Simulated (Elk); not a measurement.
CdS (Hawleyite): equation of state with LDA

CdS (Hawleyite):

```xyz
2
Lattice="0.0000 2.9165 2.9165 2.9165 0.0000 2.9165 2.9165 2.9165 0.0000" Properties=species:S:1:pos:R:3 pbc="T T T"
Cd    0.0000    0.0000    0.0000
S     4.3748    4.3748    4.3748
```

```
Program             : Elk 11.2.3 (patched build)
Task                : equation of state
Functional          : LDA
Potentials or basis : APW+lo converged
rgkmax              : 10
k mesh              : 8 × 8 × 8
Occupations         : fermi-dirac, width 0.05 eV
Spin                : no spin polarisation
```

```yaml
Equilibrium_volume: 23.86 Å³/atom
Bulk_modulus: 68 GPa
Pressure_derivative_of_the_bulk_modulus: 4.6
```

Energy against volume, from the lowest point:
```
volume (Å³/atom)  energy (meV/atom)
          23.319               2.72
          23.815               0.00
          24.312               1.74
          24.808               7.41
          25.304              16.57
          25.800              28.89
          26.296              43.98
```

All runs of the series together: 19 min on 4 threads of Intel(R) Xeon(R) Processor @ 2.50GHz (Skylake/Cascade Lake) (shared host).

LDA usually gives volumes a few per cent too small. Zero-point motion and thermal expansion aren't in these numbers.
